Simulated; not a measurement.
# MoPt (P-6m2): a series of runs, part 2 of 2

Earlier steps stand in the parts before.

**4. Band structure, revPBE**

Contents of input.yaml:

```yaml
crystal:
  lattice:
    - [2.8214747274, 0.0, 0.0]
    - [-1.4107373637, 2.44346879, 0.0]
    - [0.0, 0.0, 4.527088]
  atoms:
    - { symbol: Pt, position: [0.3333333333, 0.6666666667, 0.5] }
    - { symbol: Mo, position: [0.6666666667, 0.3333333333, 0.0] }
hamiltonian:
  xc: revpbe
  pseudopotentials: { kind: paw }
kpoints:
  mp_grid: { grid: [11, 11, 6] }
  band_path:
    path:
      - [[0.0, 0.0, 0.0], [0.5, 0.0, 0.0], [0.3333333333, 0.3333333333, 0.0], [0.0, 0.0, 0.0], [0.0, 0.0, 0.5], [0.5, 0.0, 0.5], [0.3333333333, 0.3333333333, 0.5], [0.0, 0.0, 0.5]]
      - [[0.5, 0.0, 0.5], [0.5, 0.0, 0.0]]
      - [[0.3333333333, 0.3333333333, 0.0], [0.3333333333, 0.3333333333, 0.5]]
    npoints: 14
scf:
  occupations: { method: fermi_dirac, width: 0.05 }
  n_extra_bands: 6
output:
  forces: true
  stress: true
  eigenvalues: true
  fatbands: false
  write_density: true
  write_potential: true
  elf: true
  volumetric_format: npy
```

Potentials or basis: built-in PAW.

On the command line:

```
> dft run input.yaml --threads 2 --pin off --max-ram 5632MiB --backend cpu --events-out ev --progress --plain --runs-dir out
```

Log:

```text
Warning: RAYON_NUM_THREADS=2 ignored (pool sized by the plan → 2); use --threads N
scf.n_extra_bands = 6 over 16 filled bands (N_el = 32.0): the run solves 22 bands
Engine: dft, x86_64-unknown-linux-gnu
Pseudopotentials: kind: paw
Pseudopotential: Pt, paw, valence charge 18, recommended cutoff 420 eV (normal), Pt.paw
Pseudopotential: Mo, paw, valence charge 14, recommended cutoff 420 eV (normal), Mo.paw
Functional definition: revPBE
  parameter kappa = 1.245
  parameter beta = 0.06672455060314922
  exchange = pbe_x(kappa = kappa, mu = beta*pi^2/3)
  correlation = pbe_c(beta = beta)
Crystal: 2 atoms, lattice volume = 31.211 Å³
Basis set: ecut = 420 eV, 615 PW (Γ), exchange–correlation on 40×40×64 points (8 copies of the dense FFT grid, shifted against one another)
[... 44 lines left out ...]
  E_smearing   = -0.010892  (= −TS)
  E_closure    = 0.000000  (closes the sum)
  Σ components = -17494.154224   (vs F -17494.154224, Δ=0.00e0)
--- Forces (eV/Å), atoms counted from 1 ---
  atom   1  Pt     0.00000000     0.00000000     0.00000000
  atom   2  Mo     0.00000000    -0.00000000     0.00000000
  max |Σ_I F_I| component: 9.25e-18 eV/Å
--- Stress (GPa, compression-positive) ---
        0.368989       0.000000       0.000000
        0.000000       0.368989       0.000000
        0.000000       0.000000       1.731665
  P = ⅓ Tr σ = 0.8232 GPa (8.232 kbar)
--- Band table (eV; the first three rows and the last of 64) ---
  k-point 0: bands = ["-76.9132", "-39.1557", "-31.2750", "-30.9266", "-30.9266", "-13.3260", "-12.6168", "-12.6168", "12.8290", "15.7049", "18.2881", "18.2881", "19.5734", "19.6659", "19.6659", "21.3265", "21.3265", "22.3282", "24.1092", "24.1092", "30.3861", "35.4095"]
  k-point 1: bands = ["-76.9132", "-39.1564", "-31.2730", "-30.9266", "-30.9266", "-13.3339", "-12.6169", "-12.6169", "13.0713", "15.8131", "18.2449", "18.2449", "19.3509", "19.6018", "19.6018", "21.4906", "21.4906", "21.5249", "24.1200", "24.1200", "31.5942", "35.0097"]
  k-point 2: bands = ["-76.9132", "-39.1577", "-31.2689", "-30.9266", "-30.9266", "-13.3498", "-12.6172", "-12.6172", "13.6451", "16.1337", "18.1765", "18.1765", "18.5927", "19.4555", "19.4555", "20.3527", "21.8696", "21.8696", "24.0833", "24.0833", "33.9284", "34.9211"]
  k-point 63: bands = ["-76.8943", "-38.9860", "-31.2307", "-31.1621", "-31.1050", "-13.4110", "-13.2176", "-13.1639", "16.6884", "16.8020", "17.3792", "17.5990", "18.2736", "20.1476", "20.9280", "21.6314", "22.2961", "24.2038", "27.7070", "29.4656", "29.8879", "31.6323"]
```

bands.tsv:

```text
# k_distance	band_0	band_1	band_2	band_3	band_4	band_5	band_6	band_7	band_8	band_9	band_10	band_11	band_12	band_13	band_14	band_15	band_16	band_17	band_18	band_19	band_20	band_21
[... 147 lines left out ...]
9.007978	-98.924508	-61.014562	-53.260657	-53.167688	-53.164654	-35.353150	-35.352570	-35.192626	-5.161830	-5.046754	-4.774905	-4.411412	-4.044775	-1.657663	-1.106010	-0.523169	0.209786	2.094429	6.339821	6.948684	8.687270	8.878758
9.057546	-98.924507	-61.014538	-53.260699	-53.167775	-53.164647	-35.352769	-35.352704	-35.192330	-5.171823	-5.063608	-4.687876	-4.460041	-4.042139	-1.644169	-1.142634	-0.568956	0.193489	2.124650	6.330228	7.278522	8.522324	8.820203
9.107114	-98.924509	-61.014530	-53.260716	-53.167808	-53.164647	-35.352753	-35.352643	-35.192229	-5.175197	-5.069289	-4.645593	-4.489113	-4.041243	-1.639536	-1.155932	-0.583646	0.187883	2.134921	6.326946	7.444684	8.347356	8.867669
```

rho_z.tsv:

```text
# z_ang	rho[e/angstrom^3]
# format = dft-planar-average/11
# lattice	2.821474727	0.000000000	0.000000000
# lattice	-1.410737364	2.443468790	0.000000000
# lattice	0.000000000	0.000000000	4.527088000
# sites	2
# site	78	0.000000000	1.628979193	2.263544000
# site	42	1.410737364	0.814489597	0.000000000
0.000000	1.647819e0
0.141472	1.585157e0
0.282943	1.397978e0
0.424415	1.111033e0
0.565886	7.966122e-1
0.707357	5.390984e-1
[... 24 lines left out ...]
4.244145	1.397978e0
4.385617	1.585157e0
```

Run time: 7 s. Hardware: 2 threads of Intel Xeon at 2.50GHz (Skylake/Cascade Lake), shared host; peak memory 0.39 GiB.

What came out:

* Free energy: -17494.1542 eV
* Pressure: 0.8 GPa
* Band gap on the k mesh: none (metal or under the smearing width)

Stress tensor (GPa, compression positive):
```
0.37 0.00 0.00
0.00 0.37 0.00
0.00 0.00 1.73
```

Levels at the corners of the path, in eV from the Fermi level:
| point | band 13 | band 14 | band 15 | band 16 | band 17 | band 18 | band 19 | band 20 |
| --- | --- | --- | --- | --- | --- | --- | --- | --- |
| Γ | -2.46 | -2.36 | -2.36 | -0.70 | -0.70 | 0.30 | 2.08 | 2.08 |
| M | -2.47 | -2.11 | -1.49 | -0.43 | 2.30 | 2.79 | 3.78 | 5.61 |
| K | -4.11 | -1.94 | -0.71 | 0.52 | 1.35 | 1.39 | 4.19 | 6.01 |
| Γ | -2.46 | -2.36 | -2.36 | -0.70 | -0.70 | 0.30 | 2.08 | 2.08 |
| A | -3.88 | -2.65 | -2.65 | -2.06 | 0.06 | 0.06 | 1.99 | 1.99 |
| L | -2.73 | -0.82 | -0.50 | 0.61 | 1.00 | 1.85 | 3.60 | 3.79 |
| H | -4.04 | -1.64 | -1.16 | -0.58 | 0.19 | 2.13 | 6.33 | 7.44 |
| A | -3.88 | -2.65 | -2.65 | -2.06 | 0.06 | 0.06 | 1.99 | 1.99 |
| L | -2.73 | -0.82 | -0.50 | 0.61 | 1.00 | 1.85 | 3.60 | 3.79 |
| M | -2.47 | -2.11 | -1.49 | -0.43 | 2.30 | 2.79 | 3.78 | 5.61 |
| K | -4.11 | -1.94 | -0.71 | 0.52 | 1.35 | 1.39 | 4.19 | 6.01 |
| H | -4.04 | -1.64 | -1.16 | -0.58 | 0.19 | 2.13 | 6.33 | 7.44 |

Caveat: spin-orbit coupling is left out, which moves the levels of the heavy elements; the PAW data sets come from PBE, with cores solved anew for the run's functional, which leaves a small shift of forces and pressure.

**5. The runs side by side**

```tsv
level	spin	k mesh	gap on the mesh (eV)	pressure (GPa)
PBEsol	SOC, no magnetisation	8 × 8 × 5	none	-11.1
RPBE	off	11 × 11 × 6	none	1.9
revPBE	off	11 × 11 × 6	none	0.8
```

Alike in all rows: task band structure; potentials or basis built-in PAW; cell as given; cutoff (eV) 420; smearing fermi-dirac 0.05 eV.

The pressure there spans -11.1 GPa (PBEsol) to 1.9 GPa (RPBE); a positive pressure means that this level wants a larger cell, a negative one a smaller.

Caveats: the PAW data sets come from PBE, with cores solved anew for the run's functional, which leaves a small shift of forces and pressure; spin-orbit coupling is left out, which moves the levels of the heavy elements (some runs).

Total energies depend on the potentials used, so only differences within one code and one set of settings carry meaning.
